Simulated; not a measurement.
**Li3Sb: equation of state with PBEsol**

The system is Li3Sb.

```
Sb Li
1.0
     0.00000    3.27246    3.27246
     3.27246    0.00000    3.27246
     3.27246    3.27246    0.00000
Sb Li
1 3
Direct
  0.00000 0.00000 0.00000
  0.25000 0.25000 0.25000
  0.75000 0.75000 0.75000
  0.50000 0.50000 0.50000
```

The cell comes from a database or a generator and needn't be the stable form of this composition.

```json
{
 "Program": "unnamed code",
 "Task": "equation of state",
 "Functional": "PBEsol",
 "Potentials or basis": "all-electron LAPW, scalar-relativistic",
 "Basis error allowed": "0.002 eV/atom",
 "k mesh": "7 × 7 × 7",
 "Occupations": "fermi-dirac, width 0.05 eV",
 "Spin": "no spin polarisation"
}
```

```yaml
Equilibrium_volume: 17.06 Å³/atom
Bulk_modulus: 34 GPa
Pressure_derivative_of_the_bulk_modulus: 3.8
```

Energy against volume, from the lowest point:
| volume (Å³/atom) | energy (meV/atom) |
| --- | --- |
| 16.471 | 2.21 |
| 16.822 | 0.29 |
| 17.172 | 0.00 |
| 17.522 | 1.18 |
| 17.873 | 3.70 |
| 18.223 | 7.42 |
| 18.574 | 12.23 |

All runs of the series together: 8.9 s on 2 threads of Intel(R) Xeon(R) 6975P-C (Granite Rapids), with other jobs on the host.

Spin-orbit coupling is left out, which matters for the levels of Sb.
